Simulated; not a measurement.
Zn-67 NMR of the central transition in ZnF₂

Cell: a Materials Project structure (computed, not necessarily an observed phase), atoms as given.

```cif
data_ZnF2
_symmetry_space_group_name_H-M 'Pbcn'
_symmetry_Int_Tables_number 60
_cell_length_a 4.6813
_cell_length_b 5.6562
_cell_length_c 5.1429
_cell_angle_alpha 90.000
_cell_angle_beta 90.000
_cell_angle_gamma 90.000
loop_
_atom_site_label
_atom_site_type_symbol
_atom_site_symmetry_multiplicity
_atom_site_Wyckoff_symbol
_atom_site_fract_x
_atom_site_fract_y
_atom_site_fract_z
Zn Zn 4 c 0.5000 0.6626 0.7500
F F 8 d 0.7315 0.6115 0.0806
```

One atom of each set is listed.

All values are calculated (DFT, r2SCAN, plane waves and PAW, scalar-relativistic, 500 eV cutoff, Γ-centred 5×4×5 k-points, Fermi–Dirac smearing 0.02 eV), not measured.

Zn-67 has I = 5/2 and Q = 122.0 mb (Pyykkö 2018); at 21.1 T its Larmor frequency is ν₀ = 56.3 MHz. Only the quadrupole interaction is simulated: positions count from each site's isotropic chemical shift, and J coupling is left out, as are shift anisotropy and dipolar coupling, which fast spinning averages.

Simulated pattern of one Zn site (fast magic-angle spinning, Gaussian broadening 0.04 kHz):

(offset (kHz), height): (-2.271, 0), (-2.215, 0), (-2.159, 4), (-2.104, 6), (-2.048, 6), (-1.992, 6), (-1.937, 7), (-1.881, 7), (-1.826, 7), (-1.770, 7), (-1.714, 7), (-1.659, 8), (-1.603, 8), (-1.547, 8), (-1.492, 9), (-1.436, 32), (-1.381, 54), (-1.325, 74), (-1.269, 88), (-1.214, 64), (-1.158, 55), (-1.102, 51), (-1.047, 48), (-0.991, 47), (-0.936, 46), (-0.880, 46), (-0.824, 46), (-0.769, 47), (-0.713, 49), (-0.657, 51), (-0.602, 55), (-0.546, 60), (-0.491, 70), (-0.435, 94), (-0.379, 100), (-0.324, 74), (-0.268, 62), (-0.212, 17), (-0.157, 0), (-0.101, 0)

(1) Which |C_Q| and η does the pattern imply?

## Answers

(1) The pattern spans 1.94 kHz before broadening and its centre of gravity is at -0.871 kHz, which fixes P_Q; the places of the horns and steps fix η. That gives P_Q = 2.86 MHz, |C_Q| = 2.85 MHz and η = 0.14. The sign of C_Q can't be read from the pattern.

With these PAW files V_zz is typically within 2 to 3 % of all-electron values, but misses above 10 % occur on Zn.

A run of the calculation behind this (12 atoms in its input) needed 47 s on one thread of AMD EPYC 7R43 (Zen 3). Launch command: `dft run input.yaml --threads 1 --pin off --max-ram 2560MiB --backend cpu --events-out ev --progress --plain --runs-dir out`. The host was shared, so the time is rough. The program was a development build.
